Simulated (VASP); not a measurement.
# FeO: transport in the constant relaxation-time approximation, 6 variants

FeO, Fm-3m (no. 225), 2 atoms in the cell.

| Functional | Variation | Conductivity at 300 K (S/m) | Resistivity at 300 K (uOhm cm) | Seebeck coefficient at 300 K (uV/K) | Time (s) |
|---|---|---|---|---|---|
| PBE | as recommended | 3.54e6 | 28.22 | 5.3 | 191 |
| PBEsol | as recommended | 3.6e6 | 27.75 | 5.4 | 193 |
| LDA | as recommended | 3.48e6 | 28.71 | 7.4 | 184 |
| r2SCAN | as recommended | 3.83e6 | 26.12 | 2.4 | 618 |
| PBE | range of temperatures, another relaxation time | 7.09e6 | 14.11 | 5.3 | 185 |
| PBE | linear energy grid | 3.54e6 | 28.22 | 5.3 | 166 |

Limits: Conductivity and heat conductivity scale with the typed relaxation time, here the same at all temperatures, so the change of scattering with temperature is missing; the cell was run ferromagnetic and without a Hubbard term; such compounds are often antiferromagnetic insulators.

## Input of the first row

INCAR:
```
SYSTEM = FeO
PREC     = Accurate       ! precision mode
ENCUT    = 520            ! plane-wave cutoff, eV
EDIFF    = 1E-8           ! SCF threshold, eV
LREAL    = .FALSE.        ! projectors in reciprocal space
LASPH    = .TRUE.         ! aspherical terms in the spheres
LWAVE    = .FALSE.        ! write WAVECAR
LCHARG   = .FALSE.        ! write CHGCAR
ALGO     = Normal         ! electronic algorithm
NELM     = 100            ! most SCF steps
ISMEAR   = 1              ! smearing method
SIGMA    = 0.1            ! smearing width, eV
GGA      = PE             ! functional
ISPIN    = 2              ! spin polarisation
MAGMOM   = 3 0            ! initial moments
LMAXMIX  = 4              ! l up to which the mixer works
ELPH_MODE= TRANSPORT    
ELPH_SCATTERING_APPROX= CRTA         
TRANSPORT_RELAXATION_TIME= 1E-14        
ELPH_ISMEAR= -24          
ELPH_SELFEN_TEMPS= 300 500 700 900
ELPH_SELFEN_CARRIER_DEN= 0.0          
TRANSPORT_NEDOS= 501          
KPAR     = 4             
```

KPOINTS:
```
k-points
0
Gamma
  13 13 13
```

KPOINTS_ELPH:
```
Automatic mesh
0
Gamma
  43 43 43
  0 0 0
```

POSCAR:
```
FeO
1.0
    0.0000000000      2.1554000000      2.1554000000
    2.1554000000      0.0000000000      2.1554000000
    2.1554000000      2.1554000000      0.0000000000
Fe O
1 1
Direct
    0.0000000000      0.0000000000      0.0000000000
    0.5000000000      0.5000000000      0.5000000000
```

Commands:
```
cat potpaw_PBE.64/Fe/POTCAR potpaw_PBE.64/O/POTCAR > POTCAR
mpirun -np 4 vasp_std > vasp.out
```

Changes of the last row against the first:
```
+ ELPH_TRANSPORT_DRIVER = 1
+ ELPH_TRANSPORT_DFERMI_TOL = 0.0001
```

VASP 6.6.1 took 191 s on 4 cores (Intel Xeon Platinum 8259CL @ 2.50GHz (Skylake/Cascade Lake)), a shared host.
